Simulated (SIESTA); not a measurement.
The system is TlBi2.

```
Bi Tl
1.0
     5.70866    0.00000    0.00000
    -2.85433    4.94385    0.00000
     0.00000    0.00000    3.39376
Bi Tl
2 1
Direct
  0.33333 0.66667 0.50000
  0.66667 0.33333 0.50000
  0.00000 0.00000 0.00000
```

The cell is a database's computed one.

Base run:

* Program: SIESTA 5.4.2
* Functional: PBE
* Potentials or basis: PseudoDojo 0.4 standard (PBE files)
* Basis: DZP (energy shift 0.002 Ry; radii capped at 9.5 bohr)
* Grid cutoff: 500 Ry
* Energy shift: 0.002 Ry
* k mesh: 6 × 6 × 8
* Occupations: fermi-dirac, width 0.05 eV
* Spin: no spin polarisation

Its results: band gap on the k mesh none (metal or under the smearing width); pressure 1.3 GPa.

The run is repeated on the same cell with these changes: functional from PBE to vdW-DF-cx. What comes out?

Band gap on the k mesh none (metal or under the smearing width); pressure -0.7 GPa.

Caveats: semicore shells carry a single zeta, which can move pressures by several GPa and volumes by a few percent; spin-orbit coupling is left out, which moves the levels of the heavy elements; the basis of atomic orbitals isn't converged, which shifts pressures, moduli and gaps; the potentials were made for another functional, which shifts forces and pressure (some runs).

Wall time of the runs with 3 atoms in the input: vdW-DF-cx band structure, 85 s on one thread of Arm Neoverse V2; PBE band structure, 99 s on one thread of Intel Xeon Platinum 8259CL (Skylake/Cascade Lake). Launch command: `siesta < TlBi2.fdf > TlBi2.out 2>&1`. The times give a sense of scale, and aren't a controlled comparison. The hosts were shared with other jobs, which can slow a run.
